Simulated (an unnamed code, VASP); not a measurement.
**AlAs in VASP and in the unnamed code**

```xyz
4
Lattice="3.7595 0.0000 0.0000 -1.8797 3.2558 0.0000 0.0000 0.0000 5.9553" Properties=species:S:1:pos:R:3 pbc="T T T"
As    0.0000    2.1705    1.4888
As    1.8797    1.0853    4.4664
Al    0.0000    0.0000    0.0000
Al    0.0000    0.0000    2.9776
```

Change from the starting cell: volume scaled by 0.98.

Alike in both runs: task single point; functional PBE; k mesh 8 × 8 × 5; occupations fermi-dirac, width 0.05 eV; no spin polarisation.

|  | VASP | unnamed code |
| --- | --- | --- |
| version | VASP 6.6.1 | unnamed code |
| potentials or method | VASP PAW PBE potentials, release 64 (As, Al) | unnamed-code PAW |
| plane-wave cutoff (eV) | 520 | 420 |
| valence electrons in the cell | 16 | 36 |

The unnamed code gave:

* gap on the k mesh at the Fermi level (eV): none
* pressure (GPa): 1.5
* largest component of the traceless stress (GPa): 0.39

Q: Which values does VASP return?

A: gap on the k mesh at the Fermi level (eV): none; pressure (GPa): 1.8; largest component of the traceless stress (GPa): 0.38.

A gap of «none» marks a metal or a gap that the smearing closes. With one functional, cell and mesh, what is left measures potentials, basis and numerics. The two sets of potentials don't hold the same shells in valence.

Run times:

- unnamed code: 4.9 s of wall time on 2 threads of an Intel Xeon at 2.5 GHz (Skylake/Cascade Lake), started by `dft run input.yaml --threads 2 --pin off --max-ram 5120MiB --backend cpu --events-out ev --progress --plain --runs-dir out`.

Each time is that of a single run on a shared host, so it is rough. A run may also have computed things that aren't shown. The unnamed code was a development build.
